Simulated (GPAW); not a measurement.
Runs of GPAW 26.7.0 on Hf. Symmetry: Fm-3m, No. 225, cubic system. Conventional cell: a = 4.440 Å, b = 4.440 Å, c = 4.440 Å, α = 90.00°, β = 90.00°, γ = 90.00°. Hf (site symmetry m-3m) is surrounded by 12 Hf at 3.14 Å. This isn't the form of Hf at room conditions, which is hcp.

```csv
level,gap on the mesh (eV),pressure (GPa),relaxed volume (Å³/atom)
PBEsol+D3(BJ)+ATM,none,0.1,20.98
PBEsol+D3(BJ),none,0.1,20.88
PBEsol,none,0.0,21.64
PBEsol+D3,none,0.1,(a)
PBEsol+D4,none,0.0,(b)
```

Alike in all rows: task relaxation of cell and atoms; potentials or basis PAW data sets generated in the run's folder for this functional, pw; no spin polarisation; cell relaxed; k mesh 10 × 10 × 10; cutoff (eV) 600; smearing fermi-dirac 0.05 eV.

Problem. Fill in the values left out.

Solution. (a) 21.00; (b) 21.47.

Caveats: the real-space grid changes only in steps as the cell moves; pairwise dispersion overbinds metals, which lowers pressure and volume (some runs).

A k mesh can miss the band edges, and the runs leave out spin-orbit coupling on Hf.

A gap of «none» marks a metal or a gap under the smearing width.

Timing: 5 timed runs behind this took 26 to 28 s of wall time each (median 28 s), on one thread of Arm Neoverse V2. For example: PBEsol cell relaxation, 26 s; PBEsol+D3 cell relaxation, 27 s; PBEsol+D4 cell relaxation, 28 s; PBEsol+D3(BJ) cell relaxation, 28 s. The times give a sense of scale, and aren't a controlled comparison. The hosts were shared with other jobs.
